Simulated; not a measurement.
Field gradients of K3Nb3B2O12 from run to run

Cell of run 1: an entry of the Crystallography Open Database (COD), taken as it stands.

```cif
data_K3Nb3B2O12
_symmetry_space_group_name_H-M 'P-62m'
_symmetry_Int_Tables_number 189
_cell_length_a 8.7790
_cell_length_b 8.7790
_cell_length_c 3.9830
_cell_angle_alpha 90.000
_cell_angle_beta 90.000
_cell_angle_gamma 120.000
loop_
_atom_site_label
_atom_site_type_symbol
_atom_site_symmetry_multiplicity
_atom_site_Wyckoff_symbol
_atom_site_fract_x
_atom_site_fract_y
_atom_site_fract_z
K K 3 g 0.4026 0.0000 0.5000
Nb Nb 3 f 0.7532 0.0000 0.0000
B B 2 c 0.6667 0.3333 0.0000
O9 O 6 j 0.4998 0.3076 0.0000
O15 O 3 g 0.7390 0.0000 0.5000
O18 O 3 f 0.1807 0.0000 0.0000
```

One atom of each set is listed.

Relaxed positions (PBE, cell held):

K (0.4029, 0.0000, 0.5000)
Nb (0.7531, 0.0000, 0.0000)
B (0.6667, 0.3333, 0.0000)
O9 (0.5039, 0.3179, 0.0000)
O15 (0.7392, 0.0000, 0.5000)
O18 (0.1809, 0.0000, 0.0000)

All runs are DFT with the program (plane waves and PAW, scalar-relativistic unless spin–orbit coupling is named, Γ-centred meshes, Fermi–Dirac smearing where given) in this cell.

Run 1: PBE, atoms as given; 420 eV, 3×3×5 k-points, smearing 0.02 eV.
Run 2: PBE, atoms relaxed; 420 eV, 3×3×5 k-points, smearing 0.02 eV.
Run 3: r2SCAN, at the relaxed atoms; 500 eV, 3×3×5 k-points, smearing 0.02 eV.

```json
{"run": "1", "K V_zz (η)": "1.72 (0.59)", "Nb V_zz (η)": "0.84 (0.78)", "O9 V_zz (η)": "6.13 (0.81)", "O15 V_zz (η)": "1.59 (0.35)", "O18 V_zz (η)": "1.18 (0.58)"}
{"run": "2", "K V_zz (η)": "1.92 (0.44)", "Nb V_zz (η)": "0.63 (0.93)", "O9 V_zz (η)": "6.16 (0.83)", "O15 V_zz (η)": "1.54 (0.66)", "O18 V_zz (η)": "1.20 (0.06)"}
{"run": "3", "K V_zz (η)": "?", "Nb V_zz (η)": "?", "O9 V_zz (η)": "?", "O15 V_zz (η)": "?", "O18 V_zz (η)": "?"}
```

V_zz in 10²¹ V/m²; 5 of the 6 sets of like atoms are followed.

**Question.** Estimate the row of run 3.

**Answer.** K: 2.05 (0.43); Nb: 0.62 (0.86); O9: 6.28 (0.84); O15: 1.80 (0.57); O18: 1.45 (0.04). It lies nearest to run 2, from whose tensors on these sites it differs by 0.26 at most (largest principal value of the difference, on O15). Taken one at a time, the positions of the atoms (as given or relaxed) move the tensors on these sites by up to 1.38 (largest principal value of the change, on Nb), the functional (r2SCAN with its higher cutoff) by 0.26 (O15). On some sites the largest principal value moves to another axis from run to run, and the sign of V_zz can flip with it.

Without spin–orbit coupling (the program notes it for Nb) the gradients can shift by some per cent, and by up to a factor of two, as the program warns. In run 1 the atoms aren't at the calculated equilibrium (largest force 0.39 eV/Å).

Time and hardware: 3 timed runs behind this (inputs of 20 atoms) took 27 to 76 s of wall time each, on one thread of Intel Xeon Platinum 8488C (Sapphire Rapids). Launch command: `dft run input.yaml --threads 1 --pin off --max-ram 2560MiB --backend cpu --events-out ev --progress --plain --runs-dir out`. The hosts were shared with other jobs. The program was a development build.
